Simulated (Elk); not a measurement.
An Elk run on TePb with settings drawn from a wide range, so not all are converged; totals and levels move with the basis, and no second program has checked them. Computed with Elk 11.2.3 with local patches, DFT, LDA (Perdew-Zunger), all-electron APW+lo, Dirac cores, scalar-relativistic bands. Elk's input is in atomic units.

Command: `OMP_NUM_THREADS=1 elk` The run took about 38 s on 1 thread of a shared machine.

```
tasks
  0
  110
  115
  21

xctype
  2

rgkmax
  8.5

gmaxvr
  16

lmaxapw
  9

lmaxo
  8

lmaxi
  4

nrmtscf
  2.5

nempty
  12

epspot
  1e-05

epsengy
  0.0001

maxscl
  60

swidth
  0.0005

stype
  3

lradstp
  4

mixtype
  3

hmaxvr
  6

tforce
  .true.

lorbcnd
  .true.

sppath
  './'

avec
  0.00000000000 6.14614142026 6.14614142026
  6.14614142026 0.00000000000 6.14614142026
  6.14614142026 6.14614142026 0.00000000000

atoms
  2
  'Te.in'
  1
  0.500000000000 0.500000000000 0.500000000000   0.000 0.000 0.000
  'Pb.in'
  1
  0.000000000000 0.000000000000 0.000000000000   0.000 0.000 0.000

ngridk
  7 7 7

plot1d
  8 30
  0.0000000000 0.0000000000 0.0000000000
  0.5000000000 0.0000000000 0.5000000000
  0.6250000000 0.2500000000 0.6250000000
  0.3750000000 0.3750000000 0.7500000000
  0.0000000000 0.0000000000 0.0000000000
  0.5000000000 0.5000000000 0.5000000000
  0.5000000000 0.2500000000 0.7500000000
  0.5000000000 0.0000000000 0.5000000000
```

Muffin-tin radii in the species files: Pb 2.80, Te 2.60 bohr.

The cell comes from COD entry 1538618, which wasn't checked; take it as a given geometry. The listed cell was then made from it by scaling, straining or moving an atom.

No spin–orbit coupling, which matters for the heavy atoms here.

INFO.OUT:

```
┌─────────────────────────┐
│ Elk code version 11.2.3 │
└─────────────────────────┘

All units are atomic (Hartree, Bohr, etc.)

┌─────────────────────────────────────────────────┐
│ Ground-state run starting from atomic densities │
└─────────────────────────────────────────────────┘

Lattice vectors :
   0.000000000       6.146141420       6.146141420
   6.146141420       0.000000000       6.146141420
   6.146141420       6.146141420       0.000000000

Reciprocal lattice vectors :
 -0.5111487743      0.5111487743      0.5111487743
  0.5111487743     -0.5111487743      0.5111487743
  0.5111487743      0.5111487743     -0.5111487743

Unit cell volume      :    464.3416525
Brillouin zone volume :   0.5341976368

Muffin-tin inner radius fraction :   0.1000000000E-01

Nuclei treated as point charges

Species : 1 (Te)
 parameters loaded from : Te.in
 name : tellurium
 nuclear charge    :   -52.00000000
 electronic charge :    52.00000000
 atomic mass :    232600.5708
 muffin-tin radius :    2.600000000
 number of radial points in muffin-tin :   1497
 inner part over the whole radius :   0.9773076827E-02
 number on inner part of muffin-tin    :   1089
 approximate nuclear radius :   0.8944870508E-04
 number of mesh points to nuclear radius :    591
 atomic positions (lattice), magnetic fields (Cartesian) :
  1 :   0.00000000  0.00000000  0.00000000    0.00000000  0.00000000  0.00000000

Species : 2 (Pb)
 parameters loaded from : Pb.in
 name : lead
 nuclear charge    :   -82.00000000
 electronic charge :    82.00000000
 atomic mass :    377702.4943
 muffin-tin radius :    2.800000000
 number of radial points in muffin-tin :   1749
 inner part over the whole radius :   0.9811372984E-02
 number on inner part of muffin-tin    :   1281
 approximate nuclear radius :   0.1047603524E-03
 number of mesh points to nuclear radius :    717
 atomic positions (lattice), magnetic fields (Cartesian) :
  1 :   0.50000000  0.50000000  0.50000000    0.00000000  0.00000000  0.00000000

Total number of atoms per unit cell :    2
Total muffin-tin volume :    165.5744992
 ratio of muffin-tin to unit cell volume :   0.3565790369

Spin treatment :
 spin-unpolarised

Number of Bravais lattice symmetries :   48
Number of crystal symmetries         :   48
Crystal has inversion symmetry
Real symmetric eigensolver will be used

k-point grid :      7     7     7
k-point offset :    0.000000000       0.000000000       0.000000000
k-point set is reduced with full crystal symmetry group
Total number of k-points :       20

Muffin-tin radius times maximum |G+k| :    8.500000000
 using average radius
Maximum |G+k| for APW functions       :    3.148148148
Maximum (1/2)|G+k|²                   :    4.955418381
Maximum |G| for potential and density :    16.00000000
Constant for pseudocharge density :   11
 order of it for each species :   18  18
 order of it for pair densities of each species (exact exchange by exxq0 0: 20) :   13  15
Radial integration step length :    4

G-vector grid sizes :     45    45    45
Number of G-vectors :    32143

Maximum angular momentum used for
 APW functions            :    9
 outer part of muffin-tin :    8
 inner part of muffin-tin :    4

Total nuclear charge    :   -134.0000000
Total core charge       :    104.0000000
Total valence charge    :    30.00000000
Total excess charge     :    0.000000000
Total electronic charge :    134.0000000

Effective Wigner radius, rₛ :   0.9387459542

Number of empty states         :     24
Total number of valence states :     40
Total number of core states    :    104

Conduction state local-orbitals added automatically
Third-order local-orbitals added for an l without core states : F
Total number of local-orbitals :    192

Exchange-correlation functional :      2     0     0
 Perdew-Zunger/Ceperley-Alder, Phys. Rev. B 23, 5048 (1981)
 gradient requirement :    0
 local density approximation (LDA)

Smearing type :    3
 Fermi-Dirac
Smearing width :   0.5000000000E-03
Effective electronic temperature (K) :    157.8875124

Mixing type :    3
 Broyden mixing, J. Phys. A: Math. Gen. 17, L317 (1984)

Kohn-Sham potential initialised from atomic data

┌──────────────────────────────┐
│ Self-consistent loop started │
└──────────────────────────────┘

┌─────────────────┐
│ Loop number : 1 │
└─────────────────┘

Energies :
 Fermi                       :     0.50086355665158E-01
 sum of occupied eigenvalues :     -17080.725565582
 electron kinetic            :      31527.984006140
 core electron kinetic       :      31230.164275465
 Coulomb                     :     -58687.827348087
 Coulomb potential           :     -47868.953319658
 nuclear-nuclear             :     -2136.2720968139
 electron-nuclear            :     -65266.525303310
 Hartree                     :      8714.9700520368
 Madelung                    :     -34753.350688258
 xc potential                :     -739.75625206379
 exchange                    :     -535.79714470717
 correlation                 :     -13.627835688190
 electron entropic           :    -0.10480960126806E-11
 total energy                :     -27709.268322343

Density of states at Fermi energy :   0.2000025292E-06
 (states/Hartree/unit cell)

Estimated indirect band gap :   0.4052778022E-01
 from k-point 4 to k-point 4
Estimated direct band gap   :   0.4052778022E-01
 at k-point 4

Charges :
 core                        :    104.0000000
 valence                     :    30.00000000
 interstitial                :    3.781481820
 muffin-tins (core leakage)
  species : 1 (Te)
   atom 1                    :    50.13152400     (  0.4163291652E-03)
  species : 2 (Pb)
   atom 1                    :    80.08699418     (  0.1237759242E-02)
 total in muffin-tins        :    130.2185182
 total calculated charge     :    133.9982988
 total charge                :    134.0000000
 error                       :   0.1701163017E-02

┌─────────────────┐
│ Loop number : 2 │
└─────────────────┘

Energies :
 Fermi                       :     0.51214738294578E-01
 sum of occupied eigenvalues :     -17080.628374490
 electron kinetic            :      31527.693818925
 core electron kinetic       :      31229.933948719
 Coulomb                     :     -58687.855182898
 Coulomb potential           :     -47868.926999757
 nuclear-nuclear             :     -2136.2720968139
 electron-nuclear            :     -65266.607950280
 Hartree                     :      8715.0248641961
 Madelung                    :     -34753.391683020
 xc potential                :     -739.39519365790
 exchange                    :     -535.79777408401
 correlation                 :     -13.627829626331
 electron entropic           :    -0.10480904098923E-11
 total energy                :     -27709.586967684

Density of states at Fermi energy :   0.2000005820E-06
 (states/Hartree/unit cell)

Estimated indirect band gap :   0.4041262455E-01
 from k-point 4 to k-point 4
Estimated direct band gap   :   0.4041262455E-01
 at k-point 4

Charges :
 core                        :    104.0000000
 valence                     :    30.00000000
 interstitial                :    3.782623988
 muffin-tins (core leakage)
  species : 1 (Te)
   atom 1                    :    50.12771515     (  0.4163656963E-03)
  species : 2 (Pb)
   atom 1                    :    80.08966086     (  0.1236750384E-02)
 total in muffin-tins        :    130.2173760
 total calculated charge     :    133.9982999
 total charge                :    134.0000000
 error                       :   0.1700148084E-02

RMS change in Kohn-Sham potential (target) :   0.6577682565E-01 (  0.1000000000E-04)
Absolute change in total energy (target)   :   0.3186453413     (  0.1000000000E-03)

[... loops left out ...]

┌──────────────────┐
│ Loop number : 14 │
└──────────────────┘

Energies :
 Fermi                       :     0.17123928483157
 sum of occupied eigenvalues :     -17067.220752765
 electron kinetic            :      31529.794132472
 core electron kinetic       :      31230.866403372
 Coulomb                     :     -58689.071692020
 Coulomb potential           :     -47867.714945798
 nuclear-nuclear             :     -2136.2720968139
 electron-nuclear            :     -65270.344632693
 Hartree                     :      8717.5450374867
 Madelung                    :     -34755.214219121
 xc potential                :     -729.29993943953
 exchange                    :     -535.83299981756
 correlation                 :     -13.627966866700
 electron entropic           :    -0.10502807828624E-11
 total energy                :     -27708.738526233

Density of states at Fermi energy :   0.2000013692E-06
 (states/Hartree/unit cell)

Estimated indirect band gap :   0.3554991194E-01
 from k-point 4 to k-point 4
Estimated direct band gap   :   0.3554991194E-01
 at k-point 4

Charges :
 core                        :    104.0000000
 valence                     :    30.00000000
 interstitial                :    3.819543848
 muffin-tins (core leakage)
  species : 1 (Te)
   atom 1                    :    49.96056814     (  0.4088034578E-03)
  species : 2 (Pb)
   atom 1                    :    80.21988801     (  0.1186316161E-02)
 total in muffin-tins        :    130.1804562
 total calculated charge     :    133.9983596
 total charge                :    134.0000000
 error                       :   0.1640378737E-02

RMS change in Kohn-Sham potential (target) :   0.4529629287E-07 (  0.1000000000E-04)
Absolute change in total energy (target)   :   0.2842171671E-04 (  0.1000000000E-03)

Convergence targets achieved

┌──────────────────┐
│ Loop number : 15 │
└──────────────────┘

Energies :
 Fermi                       :     0.17123926046113
 sum of occupied eigenvalues :     -17067.220756331
 electron kinetic            :      31529.794129546
 core electron kinetic       :      31230.866400704
 Coulomb                     :     -58689.071690944
 Coulomb potential           :     -47867.714944409
 nuclear-nuclear             :     -2136.2720968139
 electron-nuclear            :     -65270.344632361
 Hartree                     :      8717.5450382311
 Madelung                    :     -34755.214218740
 xc potential                :     -729.29994146743
 exchange                    :     -535.83299982421
 correlation                 :     -13.627966868370
 electron entropic           :    -0.10502806794559E-11
 total energy                :     -27708.738528091

Density of states at Fermi energy :   0.2000013701E-06
 (states/Hartree/unit cell)

Estimated indirect band gap :   0.3554991445E-01
 from k-point 4 to k-point 4
Estimated direct band gap   :   0.3554991445E-01
 at k-point 4

Charges :
 core                        :    104.0000000
 valence                     :    30.00000000
 interstitial                :    3.819543778
 muffin-tins (core leakage)
  species : 1 (Te)
   atom 1                    :    49.96056812     (  0.4088034329E-03)
  species : 2 (Pb)
   atom 1                    :    80.21988810     (  0.1186316160E-02)
 total in muffin-tins        :    130.1804562
 total calculated charge     :    133.9983596
 total charge                :    134.0000000
 error                       :   0.1640378716E-02

┌──────────────────────────────┐
│ Self-consistent loop stopped │
└──────────────────────────────┘

Warning : core states of species 1 leak from the muffin-tin :   0.4088034329E-03

Warning : core states of species 2 leak from the muffin-tin :   0.1186316160E-02

Wrote STATE.OUT

Forces :
 species :    1 (Te)
  atom :    1
   Hellmann-Feynman          :     0.00000000   -0.00000000    0.00000000
   IBS                       :    -0.00000000    0.00000000   -0.00000000
   total force               :    -0.00000000    0.00000000    0.00000000
   total magnitude           :     0.00000000
 species :    2 (Pb)
  atom :    1
   Hellmann-Feynman          :     0.00000000    0.00000000    0.00000000
   IBS                       :    -0.00000000   -0.00000000   -0.00000000
   total force               :     0.00000000   -0.00000000    0.00000000
   total magnitude           :     0.00000000
```
